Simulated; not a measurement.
# TiAs (P6_3/mmc): further runs

Runs on TiAs. Level: LDA. Tasks: single point, equation of state.

Program: an electronic-structure code. These are calculated values, not measurements. Logs are shortened: lines on timing, memory, paths and dates and some standing lists are left out, and cuts for length are marked.

### 1 Starting point

It takes space group P6_3/mmc (No. 194, hexagonal). The conventional cell has a = 3.680 Å, b = 3.680 Å, c = 6.024 Å, α = 90.00°, β = 90.00°, γ = 120.00°. Around As (site symmetry -6m2) lie 6 Ti at 2.60 Å. Around Ti (site symmetry -3m) lie 6 As at 2.60 Å.

The cell is a database's computed one.

### 2 Single point, LDA, 16.60 Å³/atom (volume scaled by 0.94)

The input, input.yaml:

```yaml
crystal:
  lattice:
    - [3.6050605546, 0.0, 0.0]
    - [-1.8025302773, 3.1220740225, 0.0]
    - [0.0, 0.0, 5.9007005559]
  atoms:
    - { symbol: As, position: [0.3333333333, 0.6666666667, 0.25] }
    - { symbol: As, position: [0.6666666667, 0.3333333333, 0.75] }
    - { symbol: Ti, position: [0.0, 0.0, 0.0] }
    - { symbol: Ti, position: [0.0, 0.0, 0.5] }
hamiltonian:
  xc: lda
  pseudopotentials: { kind: paw }
kpoints:
  mp_grid: { grid: [8, 8, 5] }
scf:
  occupations: { method: fermi_dirac, width: 0.05 }
output:
  forces: true
  stress: true
  eigenvalues: true
```

Potentials or basis: built-in PAW.

Started as:

```
dft run input.yaml --threads 2 --pin off --max-ram 5632MiB --backend cpu --events-out ev --progress --plain --runs-dir out
```

Standard output:

```text
Warning: RAYON_NUM_THREADS=2 ignored (pool sized by the plan → 2); use --threads N
Engine: dft, x86_64-unknown-linux-gnu
Pseudopotentials: kind: paw
Pseudopotential: As, paw, valence charge 15, recommended cutoff 420 eV (normal), As.paw
Pseudopotential: Ti, paw, valence charge 12, recommended cutoff 420 eV (normal), Ti.paw
Functional definition: SPW92
  exchange = slater_x
  correlation = pw_c
Crystal: 4 atoms, lattice volume = 66.414 Å³
Basis set: ecut = 420 eV, 1291 PW (Γ)
Bands: 33, of which v1, the nominal top of the filled ones, is band 27 counted from 1 (26 counted from 0)
Symmetry: 24 space group operations
Space group: P63/mmc (ITA 194), of the structure as read, at distance tolerance 4.0e-5 Å
k-points: 30 of 320
Non-local potential: As, projectors of the file, l = 0: 2, l = 1: 2, l = 2: 3, l = 3: 1
Non-local potential: Ti, projectors of the file, l = 0: 3, l = 1: 2, l = 2: 3, l = 3: 1
PAW form: soft (Blöchl's): semilocal exchange-correlation on the pseudo side does not see the compensation charge
PAW frozen core: As, regenerated for the run's functional, and the local potential with it (the file was generated under x = pbe(κ = 0.804, μ = 0.2195149727645171), c = pbe(β = 0.06672455060314922))
PAW frozen core: Ti, regenerated for the run's functional, and the local potential with it (the file was generated under x = pbe(κ = 0.804, μ = 0.2195149727645171), c = pbe(β = 0.06672455060314922))
PAW one-centre angular grid: As, 590 points (default); XC on 64 Gauss nodes
PAW one-centre angular grid: Ti, 590 points (default); XC on 64 Gauss nodes
Initial density: superposition of atomic densities (neutral atoms: chi_scale 0, normalization atom), corrected by the library's trained network
Initial wavefunctions: pseudopotential atomic-orbital guess
Functional: x = slater, c = lda
SCF iter   1: F=—  HF=-14451.948763 eV  |F-HF|=—  |Δ(HF+E_count)|=         —  Δρ=5.43e-3  dr2=1.10e-2  ethr=1.77e-3  ⟨swp⟩=5.7  Hψ=3694  notcnv=0
preconditioner: auto → Kerker (q_TF=auto, 2.636 Å⁻¹)  [metal: Δε(μ)=0.026 eV  Ē_g=6.208 eV  σ=0.050 eV  W_gap=0.13  n_scr=22 (ndim 8)  ℏωp=19.3 eV  f_vac=0.000  D(μ)=4.44/eV (n_scr^D=36)]
SCF iter   2: F=—  HF=-14451.945613 eV  |F-HF|=—  |Δ(HF+E_count)|=   3.15e-3  Δρ=3.08e-3  dr2=4.23e-3  ethr=2.03e-5  ⟨swp⟩=1.1  Hψ=1247  notcnv=0
SCF iter   3: F=—  HF=-14451.944494 eV  |F-HF|=—  |Δ(HF+E_count)|=   1.12e-3  Δρ=6.00e-4  dr2=3.02e-4  ethr=7.83e-6  ⟨swp⟩=2.0  Hψ=1215  notcnv=0
SCF iter   4: F=—  HF=-14451.944384 eV  |F-HF|=—  |Δ(HF+E_count)|=   1.10e-4  Δρ=1.68e-4  dr2=2.02e-5  ethr=5.59e-7  ⟨swp⟩=2.0  Hψ=1736  notcnv=0
SCF iter   5: F=—  HF=-14451.944375 eV  |F-HF|=—  |Δ(HF+E_count)|=   8.94e-6  Δρ=6.65e-5  dr2=2.81e-6  ethr=3.75e-8  ⟨swp⟩=2.0  Hψ=1743  notcnv=0
SCF iter   6: F=—  HF=-14451.944374 eV  |F-HF|=—  |Δ(HF+E_count)|=   1.10e-6  Δρ=2.71e-5  dr2=5.03e-7  ethr=5.21e-9  ⟨swp⟩=2.0  Hψ=1745  notcnv=0
SCF iter   7: F=-14451.944374 eV  HF=-14451.944374 eV  |F-HF|=8.45e-9  |Δ(HF+E_count)|=   3.43e-8  Δρ=4.54e-6  dr2=1.67e-8  ethr=1.85e-10  ⟨swp⟩=4.0  Hψ=3038  notcnv=0
SCF 1 converged in 7 iterations: F = -14451.944374 eV  dr2 = 1.67e-8
SCF converged after 7 iterations
Free energy (F): -14451.944374 eV
Harris-Foulkes:  -14451.944374 eV  (|F-HF|=8.45e-9)
Internal energy: -14451.910532 eV  (E = F + TS)
E sigma→0 (E₀):  -14451.927453 eV
Entropy (-TS):   -0.033842 eV (-8.461 meV/atom)
Fermi energy:    14.002286 eV
--- Per-component energies (eV) ---
  E_band       = -663.164644
  E_kinetic    = 761.144355
  E_local      = -4564.304062  (includes V_loc(G=0)·N_el)
  E_nonlocal   = -1305.911640
  E_hartree    = 2373.143046
  E_xc         = -356.322132
  E_vxc        = -409.118262  (∫ρ·V_xc dr)
  E_paw        = -5506.679835  (= ΣΔE_a)
  E_vpaw       = 108.743924  (= ΣTr[D̂ρ^β])
  E_aug_tail   = 0.000246  (compensation charges beyond the density's cutoff)
  E_ewald      = -5857.782870
  E_core_change = 4.802361  (= ΣΔE_core)
  E_smearing   = -0.033842  (= −TS)
  E_closure    = -0.000000  (closes the sum)
  Σ components = -14451.944374   (vs F -14451.944374, Δ=0.00e0)
--- Forces (eV/Å), atoms counted from 1 ---
  atom   1  As     0.00000000    -0.00000000     0.00000000
  atom   2  As     0.00000000     0.00000000     0.00000000
  atom   3  Ti     0.00000000     0.00000000    -0.00000000
  atom   4  Ti     0.00000000    -0.00000000     0.00000000
  max |Σ_I F_I| component: 9.25e-18 eV/Å
--- Stress (GPa, compression-positive) ---
        0.006603      -0.000000       0.000000
       -0.000000       0.006603       0.000000
        0.000000       0.000000       2.774845
  P = ⅓ Tr σ = 0.9294 GPa (9.294 kbar)
--- Band table (eV; the first three rows and the last of 30) ---
  k-point 0: bands = ["-42.5949", "-42.5563", "-21.4596", "-21.4596", "-21.4514", "-21.4514", "-21.4399", "-21.4399", "-21.4370", "-21.4356", "-21.4272", "-21.4272", "-19.2530", "-19.2127", "-19.2127", "-19.1734", "-19.1734", "-18.8976", "0.8950", "3.1996", "7.8181", "11.0033", "11.0033", "12.5419", "13.7501", "13.7501", "13.9443", "13.9443", "14.9615", "15.0135", "15.0135", "15.6453", "15.6453"]
  k-point 1: bands = ["-42.5912", "-42.5600", "-21.4594", "-21.4594", "-21.4535", "-21.4535", "-21.4374", "-21.4374", "-21.4368", "-21.4357", "-21.4278", "-21.4278", "-19.2198", "-19.2090", "-19.2090", "-19.1772", "-19.1772", "-18.9324", "1.0480", "2.8484", "8.3836", "11.1562", "11.1562", "12.2926", "13.2488", "13.2488", "13.8657", "13.8657", "14.6778", "15.0392", "15.0392", "16.2590", "16.2590"]
  k-point 2: bands = ["-42.5816", "-42.5697", "-21.4586", "-21.4586", "-21.4567", "-21.4567", "-21.4364", "-21.4360", "-21.4331", "-21.4331", "-21.4297", "-21.4297", "-19.1992", "-19.1992", "-19.1870", "-19.1870", "-19.1324", "-19.0226", "1.4871", "2.1440", "9.6980", "11.2124", "11.6067", "11.6067", "12.3277", "12.3277", "14.1895", "14.1895", "14.6415", "14.6415", "14.8271", "15.6474", "17.4989"]
  k-point 29: bands = ["-42.5744", "-42.5629", "-21.4649", "-21.4632", "-21.4573", "-21.4559", "-21.4317", "-21.4315", "-21.4300", "-21.4265", "-21.4249", "-21.4245", "-19.2790", "-19.2613", "-19.2489", "-19.2312", "-19.0978", "-18.9929", "3.2191", "3.2218", "8.9092", "9.0896", "10.1195", "10.7013", "11.2194", "11.2351", "14.1234", "14.2467", "14.9611", "15.3697", "15.5827", "15.8550", "16.0951"]
```

Wall time 8.4 s (2 threads of Intel Xeon at 2.50GHz (Skylake/Cascade Lake), shared host); peak memory 0.38 GiB.

Results:

```
Free energy            : -14451.9444 eV
Pressure               : 0.9 GPa
Band gap on the k mesh : none (metal or under the smearing width)
```

Caveat: the PAW data sets come from PBE, with cores solved anew for the run's functional, which leaves a small shift of forces and pressure.

### 3 Single point, LDA, 16.96 Å³/atom (volume scaled by 0.96)

input.yaml: that of step 2 with these lines changed.

```diff
@@ -2,5 +2,5 @@
   lattice:
-    - [3.6050605546, 0.0, 0.0]
-    - [-1.8025302773, 3.1220740225, 0.0]
-    - [0.0, 0.0, 5.9007005559]
+    - [3.6304491415, 0.0, 0.0]
+    - [-1.8152245707, 3.1440611837, 0.0]
+    - [0.0, 0.0, 5.9422561543]
   atoms:
```

Potentials or basis: built-in PAW.

Started as:

```
dft run input.yaml --threads 2 --pin off --max-ram 5632MiB --backend cpu --events-out ev --progress --plain --runs-dir out
```

Wall time 8 s (2 threads of Intel Xeon at 2.50GHz (Skylake/Cascade Lake), shared host); peak memory 0.39 GiB.

The run converged. Its results:

* Free energy: -14451.9398 eV
* Pressure: -1.9 GPa
* Band gap on the k mesh: none (metal or under the smearing width)

Caveat: the PAW data sets come from PBE, with cores solved anew for the run's functional, which leaves a small shift of forces and pressure.

### 4 Single point, LDA, 17.31 Å³/atom (volume scaled by 0.98)

input.yaml: that of step 3 with these lines changed.

```diff
@@ -2,5 +2,5 @@
   lattice:
-    - [3.6304491415, 0.0, 0.0]
-    - [-1.8152245707, 3.1440611837, 0.0]
-    - [0.0, 0.0, 5.9422561543]
+    - [3.655487513, 0.0, 0.0]
+    - [-1.8277437565, 3.1657450495, 0.0]
+    - [0.0, 0.0, 5.9832385263]
   atoms:
```

Started as:

```
dft run input.yaml --threads 2 --pin off --max-ram 5632MiB --backend cpu --events-out ev --progress --plain --runs-dir out
```

Wall time 9 s (2 threads of Intel Xeon at 2.50GHz (Skylake/Cascade Lake), shared host); peak memory 0.39 GiB.

Results (log left out):

```
Free energy            : -14451.9114 eV
Pressure               : -4.5 GPa
Band gap on the k mesh : none (metal or under the smearing width)
```

Caveat: the PAW data sets come from PBE, with cores solved anew for the run's functional, which leaves a small shift of forces and pressure.

### 5 Single point, LDA, 17.66 Å³/atom

input.yaml: that of step 4 with these lines changed.

```diff
@@ -2,5 +2,5 @@
   lattice:
-    - [3.655487513, 0.0, 0.0]
-    - [-1.8277437565, 3.1657450495, 0.0]
-    - [0.0, 0.0, 5.9832385263]
+    - [3.6801875022, 0.0, 0.0]
+    - [-1.8400937511, 3.1871358676, 0.0]
+    - [0.0, 0.0, 6.02366704]
   atoms:
@@ -21 +21,5 @@
   eigenvalues: true
+  write_density: true
+  write_potential: true
+  elf: true
+  volumetric_format: npy
```

Started as:

```
dft run input.yaml --threads 2 --pin off --max-ram 5632MiB --backend cpu --events-out ev --progress --plain --runs-dir out
```

It took 12 s on 2 threads of Intel Xeon at 2.50GHz (Skylake/Cascade Lake), shared host; peak memory 0.4 GiB.

Results (log left out):

| Property | Result |
| --- | --- |
| Free energy | -14451.8617 eV |
| Pressure | -6.8 GPa |
| Band gap on the k mesh | none (metal or under the smearing width) |

Caveat: the PAW data sets come from PBE, with cores solved anew for the run's functional, which leaves a small shift of forces and pressure.

### 6 Single point, LDA, 18.02 Å³/atom (volume scaled by 1.02)

input.yaml: that of step 5 with these lines changed.

```diff
@@ -2,5 +2,5 @@
   lattice:
-    - [3.6801875022, 0.0, 0.0]
-    - [-1.8400937511, 3.1871358676, 0.0]
-    - [0.0, 0.0, 6.02366704]
+    - [3.7045603152, 0.0, 0.0]
+    - [-1.8522801576, 3.2082433428, 0.0]
+    - [0.0, 0.0, 6.0635600373]
   atoms:
```

Potentials or basis: built-in PAW.

Started as:

```
dft run input.yaml --threads 2 --pin off --max-ram 5632MiB --backend cpu --events-out ev --progress --plain --runs-dir out
```

It took 13 s on 2 threads of Intel Xeon at 2.50GHz (Skylake/Cascade Lake), shared host; peak memory 0.4 GiB.

Results (log left out):

```
Free energy            : -14451.7930 eV
Pressure               : -8.8 GPa
Band gap on the k mesh : none (metal or under the smearing width)
```

Caveat: the PAW data sets come from PBE, with cores solved anew for the run's functional, which leaves a small shift of forces and pressure.

### 7 Single point, LDA, 18.37 Å³/atom (volume scaled by 1.04)

input.yaml: that of step 6 with these lines changed.

```diff
@@ -2,5 +2,5 @@
   lattice:
-    - [3.7045603152, 0.0, 0.0]
-    - [-1.8522801576, 3.2082433428, 0.0]
-    - [0.0, 0.0, 6.0635600373]
+    - [3.7286165757, 0.0, 0.0]
+    - [-1.8643082878, 3.2290766755, 0.0]
+    - [0.0, 0.0, 6.1029349071]
   atoms:
@@ -21,5 +21 @@
   eigenvalues: true
-  write_density: true
-  write_potential: true
-  elf: true
-  volumetric_format: npy
```

Started as:

```
dft run input.yaml --threads 2 --pin off --max-ram 5632MiB --backend cpu --events-out ev --progress --plain --runs-dir out
```

Run time: 11 s. Hardware: 2 threads of Intel Xeon at 2.50GHz (Skylake/Cascade Lake), shared host; peak memory 0.39 GiB.

It converged, with:

| Property | Result |
| --- | --- |
| Free energy | -14451.7072 eV |
| Pressure | -10.6 GPa |
| Band gap on the k mesh | none (metal or under the smearing width) |

Caveat: the PAW data sets come from PBE, with cores solved anew for the run's functional, which leaves a small shift of forces and pressure.

### 8 Single point, LDA, 18.72 Å³/atom (volume scaled by 1.06)

input.yaml: that of step 7 with these lines changed.

```diff
@@ -2,5 +2,5 @@
   lattice:
-    - [3.7286165757, 0.0, 0.0]
-    - [-1.8643082878, 3.2290766755, 0.0]
-    - [0.0, 0.0, 6.1029349071]
+    - [3.7523663662, 0.0, 0.0]
+    - [-1.8761831831, 3.2496445974, 0.0]
+    - [0.0, 0.0, 6.141808152]
   atoms:
```

Started as:

```
dft run input.yaml --threads 2 --pin off --max-ram 5632MiB --backend cpu --events-out ev --progress --plain --runs-dir out
```

Wall time 9.4 s (2 threads of Intel Xeon at 2.50GHz (Skylake/Cascade Lake), shared host); peak memory 0.4 GiB.

The run converged. Its results:

```yaml
Free_energy: -14451.6063 eV
Pressure: -12.2 GPa
Band_gap_on_the_k_mesh: none (metal or under the smearing width)
```

Caveat: the PAW data sets come from PBE, with cores solved anew for the run's functional, which leaves a small shift of forces and pressure.

### 9 Equation of state, LDA

Potentials or basis: built-in PAW.

No new run: the results of the series are fitted here.

What came out:

```yaml
Equilibrium_volume: 16.71 Å³/atom
Bulk_modulus_at_fixed_shape_and_positions: 138 GPa
Pressure_derivative_of_the_bulk_modulus: 4.3
```

Energy against volume, from the lowest point:
```tsv
volume (Å³/atom)	energy (meV/atom)
16.603	0.00
16.957	1.15
17.310	8.25
17.663	20.67
18.017	37.85
18.370	59.28
18.723	84.52
```

Caveat: the cell was scaled at fixed shape and fractional positions, which overstates the stiffness of a crystal with free parameters, most of all of layers and chains.
